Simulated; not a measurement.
Geometry optimisation: input, command and trajectory.

```yaml
crystal:
  lattice:
    - [4.489, 0.0, 0.0]
    - [0.0, 4.489, 0.0]
    - [0.0, 0.0, 3.09]
  atoms:
    - { symbol: Rh, position: [0.0, 0.0, 0.0] }
    - { symbol: Rh, position: [0.5, 0.5, 0.5] }
    - { symbol: O, position: [0.307, 0.307, 0.0] }
    - { symbol: O, position: [0.193, 0.807, 0.5] }
    - { symbol: O, position: [0.693, 0.693, 0.0] }
    - { symbol: O, position: [0.807, 0.193, 0.5] }
basis:
  ecutwfc: 420
kpoints:
  mp_grid: { grid: [8, 8, 12] }
hamiltonian:
  xc: pbe
scf:
  occupations: { method: gaussian, width: 0.1 }
output:
  forces: true
  stress: true
  eigenvalues: true
relax:
  adjacent_minimum: "off"
  f_tol: 0.01
  max_steps: 40
```

```bash
dft run input.yaml --threads 1 --pin off --max-ram 2560MiB --backend cpu --events-out ev --progress --plain --runs-dir out
```

Level of theory: DFT PBE, scalar-relativistic, plane waves, PAW.

Of 3 frames 3 are shown, positions in Å and forces in eV/Å; the SCF threshold varies from step to step.

```xyz
6
Lattice="4.4890 0.0000 0.0000 0.0000 4.4890 0.0000 0.0000 0.0000 3.0900" Properties=species:S:1:pos:R:3:forces:R:3 pbc="T T T" step=1 free_energy_over_end_meV_per_atom=0.03
Rh    0.0000    0.0000    0.0000    0.0000    0.0000    0.0000
Rh    2.2445    2.2445    1.5450    0.0000    0.0000    0.0000
O     1.3781    1.3781    0.0000   -0.0360   -0.0360    0.0000
O     0.8664    3.6226    1.5450    0.0360   -0.0360    0.0000
O     3.1109    3.1109    0.0000    0.0360    0.0360    0.0000
O     3.6226    0.8664    1.5450   -0.0360    0.0360    0.0000
6
Lattice="4.4890 0.0000 0.0000 0.0000 4.4890 0.0000 0.0000 0.0000 3.0900" Properties=species:S:1:pos:R:3:forces:R:3 pbc="T T T" step=2 free_energy_over_end_meV_per_atom=0.01
Rh    0.0000    0.0000    0.0000    0.0000    0.0000    0.0000
Rh    2.2445    2.2445    1.5450    0.0000    0.0000    0.0000
O     1.3774    1.3774    0.0000   -0.0157   -0.0157    0.0000
O     0.8671    3.6219    1.5450    0.0157   -0.0157    0.0000
O     3.1116    3.1116    0.0000    0.0157    0.0157    0.0000
O     3.6219    0.8671    1.5450   -0.0157    0.0157    0.0000
6
Lattice="4.4890 0.0000 0.0000 0.0000 4.4890 0.0000 0.0000 0.0000 3.0900" Properties=species:S:1:pos:R:3:forces:R:3 pbc="T T T" step=3 free_energy_over_end_meV_per_atom=0.00
Rh    0.0000    0.0000    0.0000    0.0000    0.0000    0.0000
Rh    2.2445    2.2445    1.5450    0.0000    0.0000    0.0000
O     1.3768    1.3768    0.0000    0.0000    0.0000    0.0000
O     0.8677    3.6213    1.5450    0.0000    0.0000    0.0000
O     3.1122    3.1122    0.0000    0.0000    0.0000    0.0000
O     3.6213    0.8677    1.5450    0.0000    0.0000    0.0000
```

It took 25 s on 1 thread of Arm Neoverse V2, with other jobs on the host, peak memory 0.44 GiB.

Spin polarisation was left out, and a magnetic state may lie lower.